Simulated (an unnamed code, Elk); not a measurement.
## ScS: computed DOS

```
Sc S
1.0
     0.00000    2.60879    2.60879
     2.60879    0.00000    2.60879
     2.60879    2.60879    0.00000
Sc S
1 1
Direct
  0.50000 0.50000 0.50000
  0.00000 0.00000 0.00000
```

Conventional cell: a = 5.218 Å, b = 5.218 Å, c = 5.218 Å, α = 90.00°, β = 90.00°, γ = 90.00°. Around Sc (atom 1) lie 6 S at 2.61 Å. S (atom 2) has 6 Sc at 2.61 Å as nearest neighbours.

The cell is the one relaxed in the Materials Project (mp-1476), not relaxed further here; entries there can be hypothetical.

Spin polarisation is left out, and whether a magnetic state lies lower isn't shown here.

Computed with DFT, PBE, all-electron APW+lo, Dirac cores, scalar-relativistic bands in Elk 11.2.3 with local patches.

Numerical set-up: a Γ-centred 10×10×10 k mesh, Fermi–Dirac smearing of 0.0272 eV, R·Kmax = 8 on the mean sphere radius, lmax = 10, no spin polarisation; Elk's stock basis has no local orbital for empty d or f shells, so empty levels can lie too high; the unnamed code's LAPW agrees with Elk's plain run of this crystal in finding no gap (where the two part, Elk's levels and gaps are left out).

States per eV and cell, averaged over 0.4 eV, from -7.8 to 6.6 eV, with energies (bin centres) from the Fermi level; empty bins are left out. The partial columns, the largest 5 alone, are parts inside the muffin-tin spheres by angular momentum, or the part between the spheres (interstitial), summed over atoms of an element.

| E (eV) | total | Sc d | interstitial | S p | S d | Sc p |
| --- | --- | --- | --- | --- | --- | --- |
| -7.7 | 0.01 | 0.00 | 0.00 | 0.00 | 0.00 | 0.00 |
| -7.4 | 0.22 | 0.01 | 0.10 | 0.09 | 0.00 | 0.00 |
| -7.0 | 0.84 | 0.04 | 0.39 | 0.35 | 0.00 | 0.01 |
| -6.6 | 1.99 | 0.09 | 0.90 | 0.85 | 0.00 | 0.05 |
| -6.2 | 1.40 | 0.06 | 0.62 | 0.61 | 0.00 | 0.05 |
| -5.8 | 0.86 | 0.05 | 0.36 | 0.40 | 0.00 | 0.03 |
| -5.4 | 1.76 | 0.14 | 0.69 | 0.84 | 0.01 | 0.06 |
| -5.0 | 3.38 | 0.39 | 1.16 | 1.73 | 0.01 | 0.07 |
| -4.7 | 3.03 | 0.32 | 1.01 | 1.61 | 0.01 | 0.06 |
| -4.3 | 1.33 | 0.12 | 0.43 | 0.73 | 0.00 | 0.03 |
| -3.9 | 0.53 | 0.04 | 0.16 | 0.30 | 0.00 | 0.01 |
| -3.5 | 0.19 | 0.01 | 0.06 | 0.12 | 0.00 | 0.00 |
| -3.1 | 0.03 | 0.00 | 0.01 | 0.02 | 0.00 | 0.00 |
| -2.0 | 0.06 | 0.03 | 0.03 | 0.00 | 0.00 | 0.00 |
| -1.6 | 0.21 | 0.09 | 0.09 | 0.01 | 0.01 | 0.00 |
| -1.2 | 0.36 | 0.17 | 0.15 | 0.02 | 0.02 | 0.00 |
| -0.8 | 0.54 | 0.26 | 0.21 | 0.03 | 0.03 | 0.00 |
| -0.4 | 0.81 | 0.42 | 0.30 | 0.05 | 0.04 | 0.00 |
| 0.0 | 1.14 | 0.63 | 0.39 | 0.07 | 0.05 | 0.00 |
| 0.4 | 1.58 | 0.94 | 0.48 | 0.08 | 0.06 | 0.00 |
| 0.7 | 1.88 | 1.21 | 0.49 | 0.07 | 0.07 | 0.01 |
| 1.1 | 2.75 | 1.92 | 0.60 | 0.09 | 0.09 | 0.01 |
| 1.5 | 3.97 | 2.93 | 0.74 | 0.14 | 0.09 | 0.01 |
| 1.9 | 4.33 | 3.28 | 0.70 | 0.17 | 0.07 | 0.01 |
| 2.3 | 2.93 | 2.19 | 0.45 | 0.13 | 0.06 | 0.02 |
| 2.7 | 2.18 | 1.43 | 0.41 | 0.11 | 0.06 | 0.04 |
| 3.1 | 1.60 | 0.98 | 0.34 | 0.10 | 0.04 | 0.04 |
| 3.4 | 1.16 | 0.63 | 0.29 | 0.11 | 0.04 | 0.03 |
| 3.8 | 0.73 | 0.29 | 0.24 | 0.07 | 0.03 | 0.03 |
| 4.2 | 0.76 | 0.22 | 0.28 | 0.09 | 0.04 | 0.03 |
| 4.6 | 1.16 | 0.31 | 0.47 | 0.14 | 0.06 | 0.06 |
| 5.0 | 1.29 | 0.27 | 0.57 | 0.14 | 0.09 | 0.08 |
| 5.4 | 1.04 | 0.19 | 0.47 | 0.11 | 0.08 | 0.06 |
| 5.8 | 0.45 | 0.08 | 0.20 | 0.05 | 0.03 | 0.03 |
| 6.1 | 0.27 | 0.04 | 0.13 | 0.03 | 0.03 | 0.02 |
| 6.5 | 1.07 | 0.15 | 0.52 | 0.12 | 0.12 | 0.09 |

Task: Which of the resolved shells contributes most within 0.3 eV of the Fermi level?

Result: Sc d, with 56 % of all states there; S p follows with 6 %.

Wall-clock with 2 atoms in the input: unnamed code, 10 s, on one thread (processor not recorded). Time covers all that its run computed. The unnamed code was a development build.
